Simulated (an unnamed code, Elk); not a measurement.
# Convergence of Zr

```
CELL_PARAMETERS angstrom
3.23200 0.00000 0.00000
-1.61600 2.79899 0.00000
0.00000 0.00000 5.14700
ATOMIC_POSITIONS crystal
Zr 0.33333 0.66667 0.25000
Zr 0.66667 0.33333 0.75000
```

Atom numbers follow the list: Zr1, Zr2.

The cell is COD entry 9008523, as deposited and not checked against the literature; nothing was relaxed.

Sphere radii of the base run: Zr 2.60 bohr.

The calculation used Elk 11.2.3 with local patches, DFT, PBE, all-electron APW+lo, Dirac cores, scalar-relativistic bands.

Numerical set-up: a Γ-centred 10×10×6 k mesh, Fermi–Dirac smearing of 0.0816 eV, R·Kmax = 8 on the mean sphere radius, lmax = 10, no spin polarisation; the unnamed code's LAPW agrees with Elk's plain run of this crystal in finding no gap (where the two part, Elk's levels and gaps are left out). One setting is then changed at a time.

| rgkmax | free energy less the base's (meV/atom) | Vzz Zr1 (10²¹ V/m²) | Zr1 1s below the Fermi level (eV) | charge in the sphere of Zr1 (e) | loops | basis size at Γ |
| --- | --- | --- | --- | --- | --- | --- |
| 8.0 (base) | 0.0 | 4.14 | 17811.59 | 37.948 | 16 | 173 |
| 4 | 5265 | 4.96 | 17812.09 | 37.708 | 16 | 49 |
| 6 | 516 | 4.04 | 17811.72 | 37.902 | 14 | 93 |
| 4.5 | 3241 | 4.33 | 17812.12 | 37.746 | 16 | 49 |
| 6.5 | 217 | 4.21 | 17811.64 | 37.928 | 15 | 123 |
| 8.5 | -12.8 | 4.13 | 17811.59 | 37.949 | 17 | 211 |

Wall times with 2 atoms in the input: unnamed code, 19 s on one thread of Intel Xeon 6975P-C (Granite Rapids). The unnamed code was a development build.
